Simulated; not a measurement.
From formation energies to a reaction energy: CdO2

Method: DFT PBE, scalar-relativistic, plane waves, PAW. All cells share a 420 eV cutoff and Γ-centred k meshes spaced about 0.3 Å⁻¹ or finer (0.25 for metals, 2π included). No spin polarisation.

The zero of energy is the elements' standard structures at the same level (O₂ as a molecule); no fitted shifts are applied.

These are static total energies at zero pressure.

A trial structure of CdO2 (reached from: a cell proposed by chemical analogy; relaxed: space group Pa-3 (No. 205), a = 5.389 Å) has a formation energy of -0.519 eV/atom. It holds O–O pairs (shortest 1.50 Å, as in peroxide). At its composition the lowest mixture among the elements and 2 reference phases computed alike (others may be missing) consists of these:

```
      phase         source  ΔE_f (eV/atom)
   O2 (gas)        element           0.000
CdO (Fm-3m)  textbook type          -1.010
```

Task: Write the balanced decomposition and find its energy per atom, per formula unit and per mole of formula units.

Result: Balancing Cd and O gives 2 CdO2 → O2 + 2 CdO. The left side holds 6 atoms, and the products take 2/6 (O2) and 4/6 (CdO) of them. The mixture therefore lies at 2/6 × (0.000) + 4/6 × (-1.010) = -0.673 eV/atom. The reaction energy is -0.673 − (-0.519) = -0.154 eV/atom. Times 3 atoms that is -0.462 eV per CdO2, and times 96.485 it is -45 kJ per mole of CdO2. Decomposition is downhill, so the trial structure is unstable against this mixture. Entropy of the gas would favour the products further at finite temperature.
